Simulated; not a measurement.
SrFe2As2:

```
Sr As Fe
1.0
     0.00000    2.78915    6.14825
     2.75875    0.00000    6.14825
     2.75875    2.78915    0.00000
Sr As Fe
1 2 2
Cartesian
  0.0000 0.0000 0.0000
  2.7588 2.7891 7.8550
  2.7588 2.7891 4.4415
  1.3794 1.3946 3.0741
  4.1381 4.1837 9.2224
```

Base run:

| Item | Value |
| --- | --- |
| Program | unnamed code |
| Functional | PBE |
| Potentials or basis | built-in PAW |
| Cutoff | 420 eV (not typed: the program's choice for these potentials) |
| k mesh | 5 × 5 × 5 |
| Occupations | fermi-dirac, width 0.05 eV |
| Spin | non-collinear spin, ferromagnetic start, spin-orbit coupling |
| Starting moments | [[0.0, 0.0, 0.0], [0.0, 0.0, 0.0], [0.0, 0.0, 0.0], [2.121, 2.121, 0.0], [2.121, 2.121, 0.0]] μB |

Its results: band gap on the k mesh none (metal or under the smearing width); pressure -4.5 GPa; net moment 1.37 μB per cell; largest force 1.032 eV/Å.

Question: The run is repeated on the same cell with these changes: functional from PBE to PBEsol. What comes out?

Answer: Band gap on the k mesh none (metal or under the smearing width); pressure -8.9 GPa; net moment 1.29 μB per cell; largest force 1.364 eV/Å.

PBEsol binds more tightly than PBE, so the same cell stands under less pressure.

Caveats: only a ferromagnetic start was run, and an antiferromagnetic order may lie lower in energy; forces of over 1 eV/Å show positions far from the minimum, so gaps and moduli don't describe the material at rest; the thresholds are loose for stress; the PAW data sets come from PBE, with cores solved anew for the run's functional, which leaves a small shift of forces and pressure (some runs).

Wall times with 5 atoms in the input: PBEsol band structure with spin-orbit coupling, 5 min; PBE band structure with spin-orbit coupling, 6.1 min. They ran on 2 threads of Intel Xeon Platinum 8488C (Sapphire Rapids). Launch command: `dft run input.yaml --threads 2 --pin off --max-ram 5632MiB --backend cpu --events-out ev --progress --plain --runs-dir out`. Each time covers all that its run computed. The hosts were shared, so the times are rough. The program was a development build.
